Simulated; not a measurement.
**TlF: frozen-core PAW against all-electron methods**

```yaml
crystal:
  lattice:
    - [-1.88550, 1.88550, 3.02692]
    - [1.88550, -1.88550, 3.02692]
    - [1.88550, 1.88550, -3.02692]
  atoms:
    - { symbol: Tl, position: [0.00000, 0.00000, 0.00000] }
    - { symbol: F, position: [0.50000, 0.50000, 0.00000] }
```

Atoms are numbered in the order listed.

Conventional cell: a = 3.771 Å, b = 3.771 Å, c = 6.054 Å, α = 90.00°, β = 90.00°, γ = 90.00°. Around Tl (atom 1) lie 6 F at 2.67 to 3.03 Å. F (atom 2) has 6 Tl at 2.67 to 3.03 Å as nearest neighbours.

The cell is COD entry 1542071, as deposited and not checked against the literature; nothing was relaxed. The listed cell was then made from it by scaling, straining or moving an atom.

No spin–orbit coupling, which matters for the heavy atoms here.

Methods: DFT, LDA, PAW with the program's default frozen-core files, scalar-relativistic; DFT, LDA, all-electron LAPW, scalar-relativistic.

For PAW: a Γ-centred 10×10×10 k mesh, Fermi–Dirac smearing of 0.02 eV, cutoff 420 eV, no spin polarisation; the PAW files were made with PBE, and the program remakes their frozen cores for this functional. LAPW targets a basis error of 0.25 meV/atom. The runs share mesh, smearing and spin set-up. Plane-wave (PAW) pressures include the program's estimate of the Pulay term.

Stress and pressure are positive in compression.

PAW results:

```
       quantity    PAW
 pressure (GPa)  -2.08
stress xx (GPa)  -1.02
stress zz (GPa)  -4.21
  band gap (eV)  1.802
```

**Question.** What does full-potential LAPW give for the same quantities?

**Answer.** 
```
       quantity   LAPW
 pressure (GPa)  -2.09
stress xx (GPa)  -1.03
stress zz (GPa)  -4.20
  band gap (eV)  1.796
```

Run times: of two timed runs behind this (inputs of 2 atoms), the shorter needed 3.4 s of wall time and the longer 29 s, on one thread of Intel Xeon Platinum 8488C (Sapphire Rapids). Launch command: `dft run input.yaml --threads 1 --pin off --max-ram 3072MiB --backend cpu --events-out ev --progress --plain --runs-dir out`. The hosts were shared with other jobs. The program was a development build.
